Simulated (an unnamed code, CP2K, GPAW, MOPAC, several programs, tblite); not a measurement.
# Many methods on one cell: SrGaGeH (P3m1)

A 4-atom cell of SrGaGeH (P3m1) from a materials database, relaxed with r2SCAN in the unnamed code, was computed with several methods. Space group P3m1 (No. 156), trigonal; a = 4.215 Å, c = 4.982 Å in the conventional setting, 19.16 Å³ an atom. Around Sr lie 3 H at 2.48 Å and 6 Ge at 3.27–3.71 Å; around Ga lie 1 H at 1.73 Å and 3 Ge at 2.50 Å; around Ge lie 3 Ga at 2.50 Å and 6 Sr at 3.27–3.71 Å; around H lie 1 Ga at 1.73 Å and 3 Sr at 2.48 Å. Spin-unpolarised throughout; all numbers are computed.

```xyz
4
Lattice="4.2146 0.0000 0.0000 -2.1073 3.6499 0.0000 0.0000 0.0000 4.9824" Properties=species:S:1:pos:R:3 pbc="T T T"
Sr    0.0000    2.4333    0.0139
Ga    2.1073    1.2166    2.7801
Ge    0.0000    0.0000    2.1938
H     2.1073    1.2166    4.5067
```

Gaps and times are for a single point on this cell; volume and bulk modulus come from each method's own relaxation or energy curve at fixed shape, which is too stiff where a cell has free coordinates or axes. Times are rough, from shared hosts (Arm Neoverse V1), and each method has its own mesh and cell size. A double dagger marks a value from a curve with shape and coordinates held. PM6 (MOPAC) and GFN1-xTB (tblite): levels, charges or heat of formation failed a check of plausibility, so no values are given. A star marks a curve whose lowest point is an end point. PM6 (MOPAC), PM7 (MOPAC), GFN1-xTB (tblite) treat a cluster of cells at its zone centre, which samples few k points: where these miss a band edge, the gap comes out too large for that reason alone. Gaps from k meshes are read at a limited set of points (mesh, symmetry points, PBE's band edges), so each method's own least gap may be somewhat smaller. xTB and the PM methods were fitted mostly to molecules, and can miss a solid's gap by electronvolts. Minimal bases can be far off for gaps. GLLB-SC's gap includes the derivative discontinuity. d marks a direct gap, i an indirect one (no mark: not told apart).

| method | kind | gap (eV) | own volume (Å³/atom) | bulk modulus (GPa) | atoms computed | processor time |
| --- | --- | --- | --- | --- | --- | --- |
| PM7 (MOPAC) | semi-empirical | 5.87 | – | – | 72 | – |
| light PBE (260 eV and a coarse mesh) | light plane-wave | 0.50 d | – | – | 4 | 2.5 s |
| PM6 (MOPAC) | semi-empirical | – | – | – | 72 | – |
| GFN1-xTB (tblite) | tight binding | – | – | – | 72 | – |
| PBE/SZV (CP2K) | small basis | 0.46 i | 21.11*‡ | 47*‡ | 4 | – |
| PBE | semilocal | 0.54 d | 19.61 | 51‡ | 4 | 27 s |
| PBE/DZVP (CP2K) | small basis | 0.46 i | 19.85‡ | 50‡ | 4 | – |
| GLLB-SC (GPAW) | model potential | 1.01 | – | – | 4 | – |
| r2SCAN | semilocal | 0.84 i | 19.16 | 58‡ | 4 | 58 s |
| PBE/single zeta (GPAW) | small basis | 0.57 d | – | – | 4 | – |

Against r2SCAN (0.84 eV) and with closed or daggered gaps left aside, the nearest gap at the points sampled is that of GLLB-SC (GPAW) (+0.17 eV) and the farthest that of PM7 (MOPAC) (+5.03 eV). r2SCAN is only a yardstick of convenience: semilocal gaps usually lie below measured ones, which GLLB-SC and hybrids aim to mend.

Volumes against r2SCAN's: PBE +2.3 %.

Runs without a result: GFN2-xTB (tblite) (single point).

The runs are scalar-relativistic, without spin-orbit coupling.
